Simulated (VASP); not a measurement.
Here is a VASP 6.6.1 calculation.

INCAR

```
SYSTEM = GaP
PREC     = Accurate       ! precision mode
ENCUT    = 600            ! plane-wave cutoff, eV
EDIFF    = 1E-7           ! SCF threshold, eV
ISMEAR   = -1             ! smearing method
SIGMA    = 0.05           ! smearing width, eV
LREAL    = .FALSE.        ! projectors in reciprocal space
LASPH    = .TRUE.         ! aspherical terms in the spheres
NELM     = 80             ! most SCF steps
ALGO     = Normal         ! electronic algorithm
ISIF     = 3              ! what is computed and relaxed
LWAVE    = .FALSE.        ! write WAVECAR
LCHARG   = .FALSE.        ! write CHGCAR
GGA      = B5             ! functional
ALDAX    = 1.0          
AGGAX    = 1.0          
AGGAC    = 1.0          
ALDAC    = 0.0          
IVDW     = 12             ! dispersion correction
VDW_S6   = 1.0          
VDW_S8   = 2.6996       
VDW_A1   = 0.4298       
VDW_A2   = 4.2359       
IBRION   = 2              ! ionic algorithm
NSW      = 40             ! ionic steps
EDIFFG   = -0.005         ! ionic threshold
```

Contents of KPOINTS:

```
Automatic mesh
0
G
  8 8 4
  0 0 0
```

POSCAR

```
GaP
1.0
    3.8417188846      0.0000000000      0.0000000000
   -1.9208594423      3.3270261483      0.0000000000
    0.0000000000      0.0000000000      6.3329327300
Ga P
2 2
Direct
    0.3333333333      0.6666666667      0.0000544900
    0.6666666667      0.3333333333      0.5000544900
    0.3333333333      0.6666666667      0.3739455100
    0.6666666667      0.3333333333      0.8739455100
```

Potentials or basis: VASP PAW PBE potentials, release 64 (Ga_d, P).

Command:

```sh
$ cat potpaw_PBE.64/Ga_d/POTCAR potpaw_PBE.64/P/POTCAR > POTCAR
$ mpirun -np 1 vasp_std > vasp.out
```

Predict the band gap on the k mesh.

1.41 eV, direct.

Estimate the relaxed cell.

a = 3.842 Å, b = 3.842 Å, c = 6.350 Å, α = 90.00°, β = 90.00°, γ = 120.00°.

Final structure:
```
CELL_PARAMETERS angstrom
3.84217 0.00000 0.00000
-1.92109 3.32742 0.00000
0.00000 0.00000 6.34971
ATOMIC_POSITIONS crystal
Ga 0.33333 0.66667 0.00042
Ga 0.66667 0.33333 0.50042
P 0.33333 0.66667 0.37358
P 0.66667 0.33333 0.87358
```

 A k mesh can miss the band edges.

Timing: the BLYP+D3(BJ) cell relaxation behind this (4 atoms in its input) needed 3.2 min (wall time) on one MPI rank of Intel Xeon 6975P-C (Granite Rapids). The host was shared with other jobs, which can slow a run.
